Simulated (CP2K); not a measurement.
Here is a CP2K 2026.2 calculation.

cuo_bands.inp

```
&GLOBAL
  PROJECT cuo_bands
  RUN_TYPE ENERGY_FORCE
  PRINT_LEVEL LOW
&END GLOBAL
&FORCE_EVAL
  METHOD QS
  STRESS_TENSOR ANALYTICAL
  &DFT
    BASIS_SET_FILE_NAME BASIS_MOLOPT_UZH
    POTENTIAL_FILE_NAME POTENTIAL_UZH
    &MGRID
      CUTOFF 600
      REL_CUTOFF 60
      NGRIDS 5
    &END MGRID
    &QS
      METHOD GPW
      EPS_DEFAULT 1.0E-10
    &END QS
    &KPOINTS
      SCHEME MONKHORST-PACK 9 9 5
      GAMMA_CENTERED T
      SYMMETRY T
      SYMMETRY_BACKEND SPGLIB
    &END KPOINTS
    &SCF
      SCF_GUESS ATOMIC
      EPS_SCF 1.0E-6
      MAX_SCF 100
      ADDED_MOS 20
      CHOLESKY OFF
      EPS_EIGVAL 1.0E-7
      &DIAGONALIZATION ON
        ALGORITHM STANDARD
      &END DIAGONALIZATION
      &MIXING ON
        METHOD BROYDEN_MIXING
        ALPHA 0.4
        BETA 1.5
        NBUFFER 8
      &END MIXING
      &SMEAR ON
        METHOD FERMI_DIRAC
        ELECTRONIC_TEMPERATURE 580.23
      &END SMEAR
    &END SCF
    &XC
      &XC_FUNCTIONAL
        &GGA_X_PBE_SOL
        &END GGA_X_PBE_SOL
        &GGA_C_PBE_SOL
        &END GGA_C_PBE_SOL
      &END XC_FUNCTIONAL
    &END XC
    &PRINT
      &KPOINTS ON
      &END KPOINTS
      &MULLIKEN ON
      &END MULLIKEN
      &MO ON
        ENERGIES T
        OCCUPATION_NUMBERS T
        &EACH
          QS_SCF 0
        &END EACH
        ADD_LAST NUMERIC
      &END MO
      &BAND_STRUCTURE
        FILE_NAME bands.bs
        ADDED_MOS 4
        &KPOINT_SET
          UNITS B_VECTOR
          NPOINTS 10
          SPECIAL_POINT GAMMA 0.00000000 0.00000000 0.00000000
          SPECIAL_POINT X 0.46367743 0.46367743 0.00000000
          SPECIAL_POINT S 0.00000000 0.50000000 0.00000000
          SPECIAL_POINT R 0.00000000 0.50000000 0.50000000
          SPECIAL_POINT A 0.46367743 0.46367743 0.50000000
          SPECIAL_POINT Z 0.00000000 0.00000000 0.50000000
          SPECIAL_POINT GAMMA 0.00000000 0.00000000 0.00000000
          SPECIAL_POINT Y -0.50000000 0.50000000 0.00000000
          SPECIAL_POINT X1 -0.46367743 0.53632257 0.00000000
          SPECIAL_POINT A1 -0.46367743 0.53632257 0.50000000
          SPECIAL_POINT T -0.50000000 0.50000000 0.50000000
          SPECIAL_POINT Y -0.50000000 0.50000000 0.00000000
        &END KPOINT_SET
        &KPOINT_SET
          UNITS B_VECTOR
          NPOINTS 10
          SPECIAL_POINT Z 0.00000000 0.00000000 0.50000000
          SPECIAL_POINT T -0.50000000 0.50000000 0.50000000
        &END KPOINT_SET
      &END BAND_STRUCTURE
    &END PRINT
  &END DFT
  &SUBSYS
    &CELL
      A 2.9328708085 0.0000000000 0.0000000000
      B -0.2297489625 2.9238581692 0.0000000000
      C 0.0000000000 0.0000000000 5.1559280000
      PERIODIC XYZ
    &END CELL
    &COORD
      SCALED
      Cu  0.5000000000 0.0000000000 0.0000000000
      Cu  0.0000000000 0.5000000000 0.5000000000
      O   0.5000000000 0.5000000000 0.2500000000
      O   0.5000000000 0.5000000000 0.7500000000
    &END COORD
    &KIND Cu
      BASIS_SET TZVP-MOLOPT-PBE-GTH-q11
      POTENTIAL GTH-PBE-q11
    &END KIND
    &KIND O
      BASIS_SET TZVP-MOLOPT-PBE-GTH-q6
      POTENTIAL GTH-PBE-q6
    &END KIND
    &PRINT
      &ATOMIC_COORDINATES ON
      &END ATOMIC_COORDINATES
      &CELL ON
      &END CELL
      &SYMMETRY ON
      &END SYMMETRY
    &END PRINT
  &END SUBSYS
  &PRINT
    &FORCES ON
    &END FORCES
    &STRESS_TENSOR ON
    &END STRESS_TENSOR
  &END PRINT
&END FORCE_EVAL
```

Potentials or basis: POTENTIAL_UZH Cu GTH-PBE-q11, O GTH-PBE-q6; TZVP-MOLOPT-PBE-GTH basis.

Launch:

```bash
$ OMP_NUM_THREADS=1 mpirun -n 3 cp2k.psmp -i cuo_bands.inp -o cuo_bands.out
```

Q: Predict the pressure.

A: -2.8 GPa.

Q: What does it give for the Mulliken charges?

A: Cu +0.76; O -0.76 e.

Levels at the corners of the path, in eV from the Fermi level:
```
point  band 15  band 16  band 17  band 18  band 19  band 20
    Γ    -2.30    -2.05     0.63     0.82     1.23     5.83
    X    -1.55    -1.12    -1.10     1.16     2.11     6.80
    S    -1.53    -1.43     0.24     0.49     3.43     5.80
    R    -2.01    -1.67    -0.13     0.72     4.12     5.77
    A    -1.28    -1.28    -0.47    -0.47     3.91     3.91
    Z    -1.54    -1.54     0.14     0.14     3.33     3.33
    Γ    -2.30    -2.05     0.63     0.82     1.23     5.83
    Y    -1.58    -1.08    -1.03     1.18     1.94     7.01
   X1    -1.55    -1.12    -1.10     1.16     2.11     6.80
   A1    -1.28    -1.28    -0.47    -0.47     3.91     3.91
    T    -1.25    -1.25    -0.49    -0.49     3.86     3.86
    Y    -1.58    -1.08    -1.03     1.18     1.94     7.01
    Z    -1.54    -1.54     0.14     0.14     3.33     3.33
    T    -1.25    -1.25    -0.49    -0.49     3.86     3.86
```

Caveat: the potentials were made for another functional, which shifts forces and pressure; the basis of atomic orbitals isn't converged, which shifts pressures, moduli and gaps; the run has no spin polarisation; semilocal functionals often make such compounds metallic where correlation or magnetic order opens a gap, which also shifts bond lengths.

Cost: the PBEsol band structure behind this (4 atoms in its input) took 96 s on 3 MPI ranks of Arm Neoverse V1. The host was shared, so the time is rough.
